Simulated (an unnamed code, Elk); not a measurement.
## Band structure of GaNi

```
CELL_PARAMETERS angstrom
2.87758 0.00000 0.00000
0.00000 2.87758 0.00000
0.00000 0.00000 2.87758
ATOMIC_POSITIONS crystal
Ga 0.00000 0.00000 0.00000
Ni 0.50000 0.50000 0.50000
```

Atoms are numbered in the order listed.

The cell is the one relaxed in the Materials Project (mp-1941), not relaxed further here; entries there can be hypothetical.

Spin polarisation is left out, and whether a magnetic state lies lower isn't shown here.

These are results of Elk 11.2.3 with local patches, DFT, PBE, all-electron APW+lo, Dirac cores, scalar-relativistic bands with second-variational spin-orbit coupling, not measurements.

The runs use a Γ-centred 10×10×10 k mesh, Fermi–Dirac smearing of 0.0816 eV, R·Kmax = 8 on the mean sphere radius, lmax = 10, no spin polarisation; the unnamed code's LAPW agrees with Elk's plain run of this crystal in finding no gap (where the two part, Elk's levels and gaps are left out); second-variational spin–orbit splittings of p shells run somewhat low.

Points in fractions of the reciprocal vectors of this cell: Γ (0, 0, 0), X (0, 0.5, 0), M (0.5, 0.5, 0), R (0.5, 0.5, 0.5). The path joins them by straight lines in the order Γ–X–M–Γ–R–X–R–M; legs that retrace an earlier one aren't tabulated. Energies are in eV from the Fermi level.

**Question.** List the levels at R between -5 and 5 eV.

**Answer.** -4.38 (×6), -0.99 (×4), 0.54 (×2), 3.31 (×2), 3.44 (×4), 4.03 (×2), 4.09 (×4).

**Question.** List the levels at Γ between -5 and 5 eV.

**Answer.** -3.01 (×4), -1.52 (×4), -1.38 (×2), 4.71 (×2).

**Question.** List the levels at X between -5 and 5 eV.

**Answer.** -2.83 (×2), -2.39 (×2), -2.29 (×2), -1.47 (×2), -0.68 (×2).

**Question.** What is the band gap?

**Answer.** none: bands cross the Fermi level, a metal.

Wall-clock times with 2 atoms in the input: unnamed code, 47 s on one thread of Arm Neoverse V1. The times give a sense of scale. Some hosts were shared, so the times are rough. The unnamed code was a development build.
